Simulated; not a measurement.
# LuN: one cell under several functionals, part 2 of 2

Aim: hold the geometry of LuN and change the functional (LDA, PBEsol, r²SCAN), with LAPW and PAW, to see how pressure and electronic structure move. Some runs scale the volume too.

Several functionals; a database cell (COD). Earlier steps stand in the parts before.

## Step 7: PBEsol, PAW

input.yaml reads:

```yaml
crystal:
  lattice:
    - [0.0, 2.383, 2.383]
    - [2.383, 0.0, 2.383]
    - [2.383, 2.383, 0.0]
  atoms:
    - { symbol: Lu, position: [0.0, 0.0, 0.0] }
    - { symbol: "N", position: [0.5, 0.5, 0.5] }
kpoints:
  mp_grid: { grid: [11, 11, 11] }
  band_path:
    path:
      - [0.0, 0.0, 0.0]
      - [0.5, 0.0, 0.5]
      - [0.625, 0.25, 0.625]
      - [0.375, 0.375, 0.75]
      - [0.0, 0.0, 0.0]
      - [0.5, 0.5, 0.5]
      - [0.5, 0.25, 0.75]
      - [0.5, 0.0, 0.5]
    npoints: 5
scf:
  occupations: { method: fermi_dirac, width: 0.01 }
hamiltonian:
  xc: pbesol
  pseudopotentials: { kind: paw }
output:
  forces: true
  stress: true
  eigenvalues: true
  efg: { contact_densities: true }
```

Output, shortened:

```text
Lu: output.efg is read without spin–orbit coupling, which moves field gradients at and beside such atoms by some per cent and up to a factor of two; PAW files take it under magnetization.noncollinear and magnetization.spin_orbit
[...]
Pseudopotentials: kind: paw
Pseudopotential: Lu, paw, valence charge 25, recommended cutoff 420 eV (normal)
Pseudopotential: N, paw, valence charge 5, recommended cutoff 420 eV (normal)
Functional definition: PBEsol
[...]
Crystal: 2 atoms, lattice volume = 27.065 Å³
Basis set: ecut = 420 eV, 531 PW (Γ), exchange–correlation on 48×48×48 points (8 copies of the dense FFT grid, shifted against one another)
Bands: 19, of which v1, the nominal top of the filled ones, is band 15 counted from 1 (14 counted from 0)
Symmetry: 48 space group operations
Space group: Fm-3m (ITA 225), of the structure as read, at distance tolerance 3.0e-5 Å
k-points: 56 of 1331
[...]
  atom   1  Lu    -0.00000000     0.00000000     0.00000000
  atom   2  N      0.00000000    -0.00000000     0.00000000
[...]
--- Stress (GPa, compression-positive) ---
       -6.895135       0.000000      -0.000000
       -0.000000      -6.895135       0.000000
       -0.000000       0.000000      -6.895135
  P = ⅓ Tr σ = -6.8951 GPa (-68.951 kbar)
--- PAW observables at the nuclei: V_zz in 10²¹ V/m², potentials from the cell's mean, atoms counted from 1 ---
  atom   1  Lu V_zz =    -0.000000   η = 0.0000   by run symmetry: forbidden
            electrostatic potential = -13873.891387 V   contact ρ = 6956008.840461 e/Å³
  atom   2  N  V_zz =    -0.000000   η = 0.0000   by run symmetry: forbidden
            electrostatic potential = -524.087365 V   contact ρ = 1405.020487 e/Å³
--- Band table (eV; the first three rows and the last of 56) ---
  k-point 0: bands = ["-38.0503", "-8.5138", "-8.5138", "-8.5138", "2.5323", "12.9040", "12.9040", "12.9040", "13.0885", "13.2671", "13.2671", "13.2671", "16.5263", "16.5263", "16.5263", "19.6291", "19.6291", "19.6291", "19.7705"]
[...]
```

It took 3.9 s on 1 thread, shared host.

Result: pressure -6.90 GPa; no gap.

## Step 8: r²SCAN, LAPW

input.yaml: that of step 7 with these lines changed.

```diff
@@ -24,4 +24,4 @@
 hamiltonian:
-  xc: pbesol
-  pseudopotentials: { kind: paw }
+  xc: r2scan
+  pseudopotentials: { kind: all_electron, lapw: { basis_error: 0.00025 } }
 output:
@@ -30,2 +30 @@
   eigenvalues: true
-  efg: { contact_densities: true }
```

Output, shortened:

```text
LAPW: plane waves up to 9.680 Å⁻¹, error target 2.5e-4 eV per atom; small_component_spin mean_spin; N in spheres of 1.014 Å, 7 of its electrons in bands, Dirac shells []; Lu in spheres of 1.369 Å, 41 of its electrons in bands, Dirac shells []
[...]
Pseudopotentials: kind: all_electron
Pseudopotential: Lu, LAPW, valence charge 41, Koelling and Harmon's equation, gaussian nucleus
Pseudopotential: N, LAPW, valence charge 7, Koelling and Harmon's equation, gaussian nucleus
Functional definition: r2SCAN
[...]
Crystal: 2 atoms, lattice volume = 27.065 Å³
Basis set: ecut = 357.03037291646905 eV, 411 PW (Γ), exchange–correlation at level 3
Bands: 29, of which v1, the nominal top of the filled ones, is band 24 counted from 1 (23 counted from 0)
Symmetry: 48 space group operations
Space group: Fm-3m (ITA 225), of the structure as read, at distance tolerance 3.0e-5 Å
k-points: 56 of 1331
[...]
the basis was enlarged: its passes take 5.0 MiB over the memory plan, 1 of 1 planned eigensolver slots
[...]
SCF iter   8: F=-397780.549019 eV  HF=-397780.549019 eV  |F-HF|=3.38e-8  |Δ(HF+E_count)|=   3.16e-6  Δρ=7.90e-6  dr2=1.46e-8  dr2_τ=4.55e-9  ethr=3.68e-9  ⟨swp⟩=3.0  Hψ=5034  notcnv=0
[...]
NSCF: frozen V_eff on 36 k-points
SCF converged after 8 iterations
Free energy (F): -397780.549019 eV
[...]
E sigma→0 (E₀):  -397780.549019 eV
Fermi energy:    18.068937 eV
[...]
--- Forces (eV/Å), atoms counted from 1 ---
  atom   1  Lu    -0.00000000     0.00000000    -0.00000000
  atom   2  N      0.00000000    -0.00000000     0.00000000
[...]
--- Stress (GPa, compression-positive) ---
       -3.319977       0.000000       0.000000
        0.000000      -3.319977      -0.000000
        0.000000      -0.000000      -3.319977
  P = ⅓ Tr σ = -3.3200 GPa (-33.200 kbar)
--- Band table (eV; the first three rows and the last of 56) ---
[...]
```

Run time: 22 s. Hardware: 1 thread, shared host.

Read from it: pressure -3.32 GPa; gap 0.27 eV, indirect from Γ to X.

## Step 9: r²SCAN, PAW

input.yaml: that of step 8 with these lines changed.

```diff
@@ -25,3 +25,3 @@
   xc: r2scan
-  pseudopotentials: { kind: all_electron, lapw: { basis_error: 0.00025 } }
+  pseudopotentials: { kind: paw }
 output:
@@ -30 +30,2 @@
   eigenvalues: true
+  efg: { contact_densities: true }
```

Output, shortened:

```text
Lu: output.efg is read without spin–orbit coupling, which moves field gradients at and beside such atoms by some per cent and up to a factor of two; PAW files take it under magnetization.noncollinear and magnetization.spin_orbit
[...]
Pseudopotentials: kind: paw
Pseudopotential: Lu, paw, valence charge 25, recommended cutoff 500 eV (meta_gga)
Pseudopotential: N, paw, valence charge 5, recommended cutoff 500 eV (meta_gga)
Functional definition: r2SCAN
[...]
Crystal: 2 atoms, lattice volume = 27.065 Å³
Basis set: ecut = 500 eV, 701 PW (Γ), exchange–correlation on 100×100×100 points (64 copies of the dense FFT grid, shifted against one another)
Bands: 19, of which v1, the nominal top of the filled ones, is band 15 counted from 1 (14 counted from 0)
Symmetry: 48 space group operations
Space group: Fm-3m (ITA 225), of the structure as read, at distance tolerance 3.0e-5 Å
k-points: 56 of 1331
[...]
  atom   1  Lu    -0.00000000    -0.00000000     0.00000000
  atom   2  N      0.00000000    -0.00000000     0.00000000
[...]
--- Stress (GPa, compression-positive) ---
       -3.300869      -0.000000      -0.000000
        0.000000      -3.300869      -0.000000
       -0.000000      -0.000000      -3.300869
  P = ⅓ Tr σ = -3.3009 GPa (-33.009 kbar)
--- PAW observables at the nuclei: V_zz in 10²¹ V/m², potentials from the cell's mean, atoms counted from 1 ---
  atom   1  Lu V_zz =    +0.000000   η = 0.0000   by run symmetry: forbidden
            electrostatic potential = -13874.867319 V   contact ρ = 6961547.883435 e/Å³
  atom   2  N  V_zz =    +0.000000   η = 0.0000   by run symmetry: forbidden
            electrostatic potential = -524.546931 V   contact ρ = 1411.285134 e/Å³
--- Band table (eV; the first three rows and the last of 56) ---
  k-point 0: bands = ["-39.6937", "-9.5048", "-9.5048", "-9.5048", "1.6918", "12.8805", "12.8805", "12.8805", "13.1026", "13.2720", "13.2720", "13.2720", "16.5149", "16.5149", "16.5149", "20.0755", "20.0755", "20.0755", "20.4805"]
[...]
```

Run time: 8.1 s. Hardware: 1 thread, shared host.

Read from it: pressure -3.30 GPa; gap 0.27 eV, indirect from Γ to X.

## Step 10: r²SCAN, LAPW, volume × 1.04

input.yaml reads:

```yaml
crystal:
  lattice:
    - [0.0, 2.4143588593, 2.4143588593]
    - [2.4143588593, 0.0, 2.4143588593]
    - [2.4143588593, 2.4143588593, 0.0]
  atoms:
    - { symbol: Lu, position: [0.0, 0.0, 0.0] }
    - { symbol: "N", position: [0.5, 0.5, 0.5] }
kpoints:
  mp_grid: { grid: [11, 11, 11] }
scf:
  occupations: { method: fermi_dirac, width: 0.01 }
hamiltonian:
  xc: r2scan
  pseudopotentials: { kind: all_electron, lapw: { basis_error: 0.00025 } }
output:
  forces: true
  stress: true
  eigenvalues: true
```

Output, shortened:

```text
LAPW: plane waves up to 9.541 Å⁻¹, error target 2.5e-4 eV per atom; small_component_spin mean_spin; N in spheres of 1.029 Å, 7 of its electrons in bands, Dirac shells []; Lu in spheres of 1.385 Å, 41 of its electrons in bands, Dirac shells []
[...]
Pseudopotentials: kind: all_electron
Pseudopotential: Lu, LAPW, valence charge 41, Koelling and Harmon's equation, gaussian nucleus
Pseudopotential: N, LAPW, valence charge 7, Koelling and Harmon's equation, gaussian nucleus
Functional definition: r2SCAN
[...]
Crystal: 2 atoms, lattice volume = 28.147 Å³
Basis set: ecut = 346.8281210469177 eV, 411 PW (Γ), exchange–correlation at level 3
Bands: 29, of which v1, the nominal top of the filled ones, is band 24 counted from 1 (23 counted from 0)
Symmetry: 48 space group operations
Space group: Fm-3m (ITA 225), of the structure as read, at distance tolerance 3.0e-5 Å
k-points: 56 of 1331
[...]
SCF iter   1: F=—  HF=-397782.346062 eV  |F-HF|=—  |Δ(HF+E_count)|=         —  Δρ=1.15e-1  dr2=5.51e0  dr2_τ=2.18e0  ethr=1.15e-2  ⟨swp⟩=2.0  Hψ=9630  notcnv=0
[...]
the basis was enlarged: its passes take 5.0 MiB over the memory plan, 1 of 1 planned eigensolver slots
[...]
SCF iter   9: F=-397780.504784 eV  HF=-397780.504784 eV  |F-HF|=9.31e-10  |Δ(HF+E_count)|=   3.68e-8  Δρ=7.84e-7  dr2=7.71e-11  dr2_τ=4.06e-11  ethr=2.62e-10  ⟨swp⟩=3.0  Hψ=5091  notcnv=0
[...]
SCF converged after 9 iterations
Free energy (F): -397780.504784 eV
[...]
E sigma→0 (E₀):  -397780.504784 eV
Fermi energy:    17.323892 eV
[...]
--- Forces (eV/Å), atoms counted from 1 ---
  atom   1  Lu     0.00000000    -0.00000000    -0.00000000
  atom   2  N      0.00000000    -0.00000000     0.00000000
[...]
--- Stress (GPa, compression-positive) ---
       -9.557898       0.000000       0.000000
        0.000000      -9.557898       0.000000
        0.000000       0.000000      -9.557898
  P = ⅓ Tr σ = -9.5579 GPa (-95.579 kbar)
--- Band table (eV; the first three rows and the last of 56) ---
[...]
```

It took 20 s on 1 thread, shared host.

Read from it: pressure -9.56 GPa; gap on the k mesh 0.46 eV (an odd mesh misses the zone boundary).

## Step 11: r²SCAN, PAW, volume × 1.04

input.yaml: that of step 10 with these lines changed.

```diff
@@ -14,3 +14,3 @@
   xc: r2scan
-  pseudopotentials: { kind: all_electron, lapw: { basis_error: 0.00025 } }
+  pseudopotentials: { kind: paw }
 output:
@@ -19 +19,2 @@
   eigenvalues: true
+  efg: { contact_densities: true }
```

Output, shortened:

```text
Lu: output.efg is read without spin–orbit coupling, which moves field gradients at and beside such atoms by some per cent and up to a factor of two; PAW files take it under magnetization.noncollinear and magnetization.spin_orbit
[...]
Pseudopotentials: kind: paw
Pseudopotential: Lu, paw, valence charge 25, recommended cutoff 500 eV (meta_gga)
Pseudopotential: N, paw, valence charge 5, recommended cutoff 500 eV (meta_gga)
Functional definition: r2SCAN
[...]
Crystal: 2 atoms, lattice volume = 28.147 Å³
Basis set: ecut = 500 eV, 725 PW (Γ), exchange–correlation on 100×100×100 points (64 copies of the dense FFT grid, shifted against one another)
Bands: 19, of which v1, the nominal top of the filled ones, is band 15 counted from 1 (14 counted from 0)
Symmetry: 48 space group operations
Space group: Fm-3m (ITA 225), of the structure as read, at distance tolerance 3.0e-5 Å
k-points: 56 of 1331
[...]
  atom   1  Lu    -0.00000000     0.00000000     0.00000000
  atom   2  N      0.00000000    -0.00000000     0.00000000
[...]
--- Stress (GPa, compression-positive) ---
       -9.545304      -0.000000       0.000000
        0.000000      -9.545304       0.000000
       -0.000000       0.000000      -9.545304
  P = ⅓ Tr σ = -9.5453 GPa (-95.453 kbar)
--- PAW observables at the nuclei: V_zz in 10²¹ V/m², potentials from the cell's mean, atoms counted from 1 ---
  atom   1  Lu V_zz =    +0.000000   η = 0.0000   by run symmetry: forbidden
            electrostatic potential = -13873.944703 V   contact ρ = 6961541.103451 e/Å³
  atom   2  N  V_zz =    -0.000000   η = 0.0000   by run symmetry: forbidden
            electrostatic potential = -523.682379 V   contact ρ = 1411.380062 e/Å³
--- Band table (eV; the first three rows and the last of 56) ---
  k-point 0: bands = ["-40.5552", "-10.3821", "-10.3821", "-10.3821", "1.1432", "12.0738", "12.0738", "12.0738", "12.2552", "12.4078", "12.4078", "12.4078", "15.7553", "15.7553", "15.7553", "19.3233", "19.3233", "19.3233", "19.4064"]
[...]
```

It took 6.9 s on 1 thread, shared host.

Result: pressure -9.55 GPa; gap on the k mesh 0.45 eV (an odd mesh misses the zone boundary).

## Step 12: Comparison

| run | pressure (GPa) | gap on the k mesh (eV) | SCF cycles, all passes |
| --- | --- | --- | --- |
| LDA, LAPW | -12.01 | none | 9 |
| LDA, PAW | -12.03 | none | 7 |
| LDA, LAPW, volume × 1.04 | -17.33 | none | 8 |
| LDA, PAW, volume × 1.04 | -17.36 | none | 7 |
| PBEsol, LAPW | -6.88 | none | 9 |
| PBEsol, PAW | -6.90 | none | 7 |
| r²SCAN, LAPW | -3.32 | 0.32 | 8 |
| r²SCAN, PAW | -3.30 | 0.32 | 7 |
| r²SCAN, LAPW, volume × 1.04 | -9.56 | 0.46 | 9 |
| r²SCAN, PAW, volume × 1.04 | -9.55 | 0.45 | 8 |

## Step 13: What came out

The summary covers parts 1 to 2.

| quantity | value |
| --- | --- |
| pressure, LDA (LAPW) | -12.01 GPa |
| pressure, PBEsol (LAPW) | -6.88 GPa |
| pressure, r²SCAN (LAPW) | -3.32 GPa |
| pressure, LDA, LAPW, volume × 1.04 | -17.33 GPa |
| pressure, r²SCAN, LAPW, volume × 1.04 | -9.56 GPa |
| gap, LDA | none |
| gap, PBEsol | none |
| gap, r²SCAN | 0.27 eV |

At the same cell the pressure rises in the order LDA (-12.0 GPa) < PBEsol (-6.9 GPa) < r²SCAN (-3.3 GPa) (LAPW): the lower it is, the smaller the cell that the functional wants. A straight line through the two r²SCAN volumes puts zero pressure near 13.24 Å³/atom. Over the pairs set side by side here (LDA, LDA, PBEsol, r²SCAN, r²SCAN), PAW stays within 0.03 GPa of LAPW. Spin-orbit coupling is left out, though the cell holds Lu; in elements this heavy it can shift bands and gaps by tenths of an eV.

These are semilocal Kohn-Sham gaps, which aren't the measured quantity. Such gaps usually fall short of the measured ones.
